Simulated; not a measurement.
## BN with an N vacancy — gradients around a point defect

Defect: an N vacancy, cell charge +1, 35 atoms; a supercell of BN (space group P6_3/mmc) built from an entry of the Crystallography Open Database (COD) (the entry's cell lengths or inner coordinates differ somewhat from later room-temperature determinations), with all atoms left at the host's positions.

```
B N
1.0
     7.49472    0.00000    0.00000
    -3.74736    6.49062    0.00000
     0.00000    0.00000    6.63570
B N
18 17
Direct
  0.11111 0.22222 0.25000
  0.11111 0.55556 0.25000
  0.11111 0.88889 0.25000
  0.44444 0.22222 0.25000
  0.44444 0.55556 0.25000
  0.44444 0.88889 0.25000
  0.77778 0.22222 0.25000
  0.77778 0.55556 0.25000
  0.77778 0.88889 0.25000
  0.22222 0.11111 0.75000
  0.22222 0.44444 0.75000
  0.22222 0.77778 0.75000
  0.55556 0.11111 0.75000
  0.55556 0.44444 0.75000
  0.55556 0.77778 0.75000
  0.88889 0.11111 0.75000
  0.88889 0.44444 0.75000
  0.88889 0.77778 0.75000
  0.11111 0.55556 0.75000
  0.11111 0.88889 0.75000
  0.44444 0.22222 0.75000
  0.44444 0.55556 0.75000
  0.44444 0.88889 0.75000
  0.77778 0.22222 0.75000
  0.77778 0.55556 0.75000
  0.77778 0.88889 0.75000
  0.22222 0.11111 0.25000
  0.22222 0.44444 0.25000
  0.22222 0.77778 0.25000
  0.55556 0.11111 0.25000
  0.55556 0.44444 0.25000
  0.55556 0.77778 0.25000
  0.88889 0.11111 0.25000
  0.88889 0.44444 0.25000
  0.88889 0.77778 0.25000
```

Sites (sets of like atoms) are named by element and the number of their first atom in this list.

The vacancy sits at fractional position (0.1111, 0.2222, 0.7500).

All values are calculated (DFT, PBE, plane waves and PAW, scalar-relativistic, collinear spin, 420 eV cutoff, Γ-centred 3×3×3 k-points, Fermi–Dirac smearing 0.01 eV, cell charge +1), not measured. Start moments as typed (μB): 0 0 0 0 0 0 0 0 0 0.5 0.5 0 0 0 0 0.5 0 0 0 0 0 0 0 0 0 0 0 0 0 0 0 0 0 0 0 by atom.

V_zz is the principal component of the electric field gradient with the largest magnitude, η = (V_xx − V_yy)/V_zz and C_Q = eQV_zz/h.

Moments used: Q(11B) = 40.59 mb; Q(14N) = 20.44 mb.

The last gradient column comes from a run on the pure host: its own cell of 4 atoms at the same lattice, PBE, 15×15×5 k-points, atoms as given. Small differences can come from the two k-meshes. Its pressure is 5 GPa.

Task: What gradients do the nuclei at and around the defect feel?

Result: The start moments die out, and the cell ends without spin.

```
site  atoms alike  distance (Å)  V_zz (10²¹ V/m²)     η  C_Q (MHz)  V_zz (η) in the pure host
 B10            3          1.44             -2.73  0.61      -2.68                2.83 (0.00)
 N19            6          2.50              1.42  0.24      0.700               -0.26 (0.00)
 B14            3          2.88              2.94  0.07       2.89                2.83 (0.00)
  B1            1          3.32              2.85  0.00       2.80                2.83 (0.00)
 N27            3          3.62              0.24  0.28      0.120               -0.26 (0.00)
 B12            3          3.82              2.73  0.10       2.68                2.83 (0.00)
  B2            6          4.15              2.86  0.01       2.80                2.83 (0.00)
 N23            1          4.33             -0.17  0.00     -0.086               -0.26 (0.00)
 N25            1          4.33             -0.23  0.00     -0.113               -0.26 (0.00)
 N31            3          4.40              0.15  0.04      0.075               -0.26 (0.00)
 N29            3          5.06             0.056  0.68      0.027               -0.26 (0.00)
  B6            1          5.45              2.87  0.00       2.82                2.83 (0.00)
  B8            1          5.45              2.86  0.00       2.81                2.83 (0.00)
```

Against the pure host, among the host's own atoms, the gradient tensor moves most on B10 at 1.44 Å, by 1.95 along its most changed direction (V_zz from 2.83 to -2.73, now along another axis); on B8, the farthest listed (5.45 Å), it moves by 0.03. On B10 and N19 the largest value lies along another axis than in the host, so the two V_zz can't be compared directly. On N27, N31 and N29 the defect's part outweighs the host's, and V_zz turns sign along the same axis.

The defect repeats with the cell of 35 atoms, so it feels its images. B1, N27, B12, B2, N23, N25 and N31 and others lie about as near to a second image as to the first, so V_zz and η there (zeros too) aren't those beside a lone defect. A uniform background compensates the cell's charge.  The neighbours have not yet relaxed around the defect (largest force 1.6 eV/Å), and relaxing can change the values around it severalfold.

Time and hardware: of two timed runs behind this (inputs of 4 to 35 atoms), the shorter took 3.1 s of wall time and the longer 67 s, on one thread of Arm Neoverse V2. Launch command: `dft run input.yaml --threads 1 --pin off --max-ram 3072MiB --backend cpu --events-out ev --progress --plain --runs-dir out`. The machines were shared, so the times are rough. The program was a development build.
